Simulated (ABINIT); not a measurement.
Crystal: LiO.

```
O Li
1.0
     2.67161    0.00000    0.00000
     0.00000    2.67161    0.00000
     0.00000    0.00000    2.13188
O Li
1 1
Direct
  0.50000 0.50000 0.50000
  0.00000 0.00000 0.00000
```

The cell comes from a database or a generator and needn't be the stable form of this composition.

| Property | Result |
| --- | --- |
| Program | ABINIT 10.8.3 (patched build) |
| Task | relaxation of cell and atoms |
| Functional | r2SCAN |
| Potentials or basis | JTH PAW PBE v2.0 |
| Cutoff | 762 eV |
| k mesh | 8 × 8 × 10 |
| Occupations | fermi-dirac, width 0.05 eV |
| Spin | no spin polarisation |

At the start: pressure -4.4 GPa; volume 7.61 Å³/atom.

Q: Where does the relaxation end?

A: Over 8 steps the energy falls by 5.2 meV/atom and the volume is 7.27 Å³/atom (-4.4 %); space group P4/mmm (No. 123, to 0.05 Å).

The path:
```tsv
step	energy change (eV)	largest force (eV/Å)	pressure (GPa)	volume (Å³)
1	0.0000	0.0000	-4.43	15.22
2	-0.0052	0.0000	-3.19	15.01
3	-0.0104	0.0000	0.32	14.50
4	-0.0104	0.0000	0.06	14.54
5	-0.0104	0.0000	-0.02	14.55
6	-0.0105	0.0000	-0.05	14.55
7	-0.0105	0.0000	-0.02	14.55
8	-0.0105	0.0000	-0.01	14.55
```

Final structure:
```
CELL_PARAMETERS angstrom
2.62101 0.00000 0.00000
0.00000 2.62101 0.00000
0.00000 0.00000 2.11750
ATOMIC_POSITIONS crystal
O 0.50000 0.50000 0.50000
Li 0.00000 0.00000 0.00000
```

Caveat: the PAW data sets were made with another functional, which shifts forces and pressure a little; an odd number of electrons without spin polarisation forces a metal; a magnetic or distorted state may lie lower.

Run time: a run of the r2SCAN cell relaxation behind this (2 atoms in its input) took 4.7 min of wall time on one thread of Arm Neoverse V2. Command: `abinit run.abi > log 2>&1`. The host was shared with other jobs.
